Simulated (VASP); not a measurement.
KI: single point with r2SCAN

**Measured values to compare with.**

From a printed reference work, monograph, for a bulk crystal of KI: band gap 6.32 eV.

The system is KI.

```
K I
1.0
     0.00000    3.54457    3.54457
     3.54457    0.00000    3.54457
     3.54457    3.54457    0.00000
K I
1 1
Cartesian
  0.0000 0.0000 0.0000
  3.5446 3.5446 3.5446
```

```yaml
Program: VASP 6.6.1
Task: single point
Functional: r2SCAN
Potentials_or_basis: VASP PAW PBE potentials, release 64 (K_sv, I)
Cutoff: 550 eV
k_mesh: 4 × 4 × 4
Occupations: gaussian, width 0.01 eV
Spin: no spin polarisation
Dipole_correction: no
Further_INCAR_settings: ALGO = Normal; EDIFF = 1e-06; NBANDS = 15
```

```
Pressure               : 0.0 GPa
Band gap on the k mesh : 4.58 eV
```

Levels at points of the mesh, in eV from the valence-band top:
| k point | band 4 | band 5 | band 6 | band 7 | band 8 | band 9 | band 10 | band 11 | band 12 | band 13 |
| --- | --- | --- | --- | --- | --- | --- | --- | --- | --- | --- |
| (0.00, 0.00, 0.00) | -12.39 | -10.80 | 0.00 | 0.00 | 0.00 | 4.58 | 7.05 | 7.05 | 7.05 | 7.90 |
| (0.50, 0.00, 0.00) | -12.39 | -10.52 | -1.30 | -0.33 | -0.33 | 6.01 | 8.31 | 8.75 | 8.75 | 9.41 |
| (0.50, 0.50, 0.00) | -12.41 | -10.65 | -1.00 | -0.37 | -0.37 | 5.39 | 6.47 | 8.82 | 9.39 | 9.52 |

Run time: 62 s on 1 thread of Intel(R) Xeon(R) Platinum 8375C CPU @ 2.90GHz (Ice Lake), on a shared host, peak memory 0.26 GiB.

A measured gap of KI is 6.32 eV (a printed reference work, monograph); the calculated 4.58 eV misses it by -1.74 eV. Spin-orbit coupling on I is left out. The value is that of r2SCAN, without temperature or zero-point motion.

Caveat: the PAW data sets were made with another functional, which shifts forces and pressure a little; spin-orbit coupling is left out, which moves the levels of the heavy elements.
